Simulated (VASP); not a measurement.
# MgCd3 under changes of volume

One of the cells (21.645 Å³/atom); the others are scaled copies at fixed shape and fractional positions:

```xyz
8
Lattice="6.2748 0.0000 0.0000 -3.1374 5.4341 0.0000 0.0000 0.0000 5.0783" Properties=species:S:1:pos:R:3 pbc="T T T"
Cd    1.5656    4.5266    3.8087
Cd    4.7029    0.9075    1.2696
Cd    0.0000    1.8150    3.8087
Cd    1.5718    0.9075    1.2696
Cd   -1.5656    4.5266    3.8087
Cd    3.1374    3.6191    1.2696
Mg    3.1374    1.8114    3.8087
Mg    0.0000    3.6227    1.2696
```

- Program: VASP 6.6.1
- Functional: PBE
- Potentials or basis: VASP PAW PBE potentials, release 64 (Cd, Mg)
- Cutoff: 520 eV
- k mesh: 5 × 5 × 5
- Occupations: fermi-dirac, width 0.05 eV
- Spin: no spin polarisation

```tsv
volume (Å³/atom)	energy over the lowest point (meV/atom)	pressure (GPa)	largest force (eV/Å)
19.947	?	?	?
20.372	18.51	4.1	0.060
20.796	9.47	2.8	0.048
21.645	0.58	0.7	0.025
22.069	0.00	-0.2	0.016
22.494	1.60	-0.9	0.009
```

Question: What does the run at 19.947 Å³/atom give?

Answer: Energy over the lowest point 31.20 meV/atom; pressure 5.6 GPa; largest force 0.073 eV/Å.

Worked out: A Birch-Murnaghan fit of order 3 (a polynomial in V^(-2/3)) to the other rows has its minimum at 21.96 Å³/atom with B0 = V·E''(V) = 44 GPa and B' = 5.7 at fixed shape and positions, which overstates the stiffness. It gives 31.21 meV/atom at 19.947 Å³/atom, against the run's 31.20, and -dE/dV = 5.5 GPa, against 5.6.

Energies are extrapolated to zero smearing.

Timing: 5 timed runs behind this (PBE equation of state; inputs of 8 atoms) took 73 to 84 s of wall time each (median 81 s), on one MPI rank of Intel Xeon Platinum 8375C (Ice Lake). Launch command: `mpirun -np 1 vasp_std > vasp.out`. The hosts were shared with other jobs, which can slow a run.
